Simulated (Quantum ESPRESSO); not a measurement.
**CaGe2Pd2 under changes of volume**

One of the cells (18.777 Å³/atom); the others are scaled copies at fixed shape and fractional positions:

```
Pd Ge Ca
1.0
    -2.15458    2.15458    5.05605
     2.15458   -2.15458    5.05605
     2.15458    2.15458   -5.05605
Pd Ge Ca
2 2 1
Direct
  0.25000 0.75000 0.50000
  0.75000 0.25000 0.50000
  0.62379 0.62379 0.00000
  0.37621 0.37621 0.00000
  0.00000 0.00000 0.00000
```

The cell is a database's computed one.

```yaml
Program: Quantum ESPRESSO 7.5
Functional: PBEsol
Potentials_or_basis: GBRV 1.5 PBEsol
Cutoff: 612 eV
Density_cutoff: 4898 eV
k_mesh: 8 × 8 × 8
Occupations: fermi-dirac, width 0.05 eV
Spin: no spin polarisation
```

```csv
volume (Å³/atom),energy over the lowest point (meV/atom),pressure (GPa),largest force (eV/Å)
17.650,11.83,5.0,0.319
18.026,2.94,2.3,0.167
18.401,0.00,-0.1,0.027
18.777,2.34,-2.2,0.100
19.153,9.38,-4.1,0.217
19.528,?,?,?
19.904,35.42,-7.2,0.419
```

**Question.** What does the run at 19.528 Å³/atom give?

**Answer.** Energy over the lowest point 20.55 meV/atom; pressure -5.8 GPa; largest force 0.323 eV/Å.

Worked out: A Birch-Murnaghan fit of order 3 (a polynomial in V^(-2/3)) to the other rows has its minimum at 18.42 Å³/atom with B0 = V·E''(V) = 110 GPa and B' = 4.9 at fixed shape and positions, which overstates the stiffness. It gives 20.54 meV/atom at 19.528 Å³/atom, against the run's 20.55, and -dE/dV = -5.6 GPa, against -5.8.

Energies are extrapolated to zero smearing.

Cost: 7 timed runs behind this (PBEsol single point; inputs of 5 atoms) took 2.5 to 3.1 min of wall time each (median 2.7 min), on 2 MPI ranks of Arm Neoverse V1. Launch command: `OMP_NUM_THREADS=1 mpirun -n 2 pw.x -nk 2 -in pw.in > pw.out`. The hosts were shared with other jobs.
